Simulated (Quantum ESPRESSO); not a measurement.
TiNi, 4 atoms in the cell. The structure is monoclinic, space group P2_1/m (No. 11). Conventional cell: a = 2.884 Å, b = 4.106 Å, c = 4.667 Å, α = 90.00°, β = 97.94°, γ = 90.00°. Ni (site symmetry m) has 7 Ti at 2.51 to 2.62 Å and 4 Ni at 2.61 to 2.88 Å as nearest neighbours. Ti (site symmetry m) has 7 Ni at 2.51 to 2.62 Å and 2 Ti at 2.88 Å as nearest neighbours. 

* Program: Quantum ESPRESSO 7.5
* Task: single point
* Functional: PBEsol
* Potentials or basis: GBRV 1.5 PBEsol
* Cutoff: 612 eV
* Density cutoff: 4898 eV
* k mesh: 9 × 7 × 6
* Occupations: fermi-dirac, width 0.05 eV
* Spin: collinear spin, ferromagnetic start
* Starting moments: [1.0, 1.0, 1.0, 1.0] μB
* Mixing beta: 0.3
* Most SCF iterations: 120
* SCF threshold: 8e-10 Ry

Potentials or basis: GBRV 1.5 PBEsol.

The run is started by

```bash
$ OMP_NUM_THREADS=1 mpirun -n 2 pw.x -nk 2 -in pw.in > pw.out
$ OMP_NUM_THREADS=1 mpirun -n 1 pp.x -in pp_density.in > pp_density.out
$ OMP_NUM_THREADS=1 mpirun -n 1 pp.x -in pp_potential.in > pp_potential.out
$ OMP_NUM_THREADS=1 mpirun -n 1 pp.x -in pp_spin.in > pp_spin.out
```

Hardware: 2 MPI ranks on Arm Neoverse V2, with other jobs on the host.

Task: Estimate the wall time of this run.

Result: It took 4.8 min on 2 MPI ranks on Arm Neoverse V2 (shared host), peak memory 0.54 GiB a rank. Counts: scf iterations 21, k pools 2, bands 43, k points 112, g dense 42705.
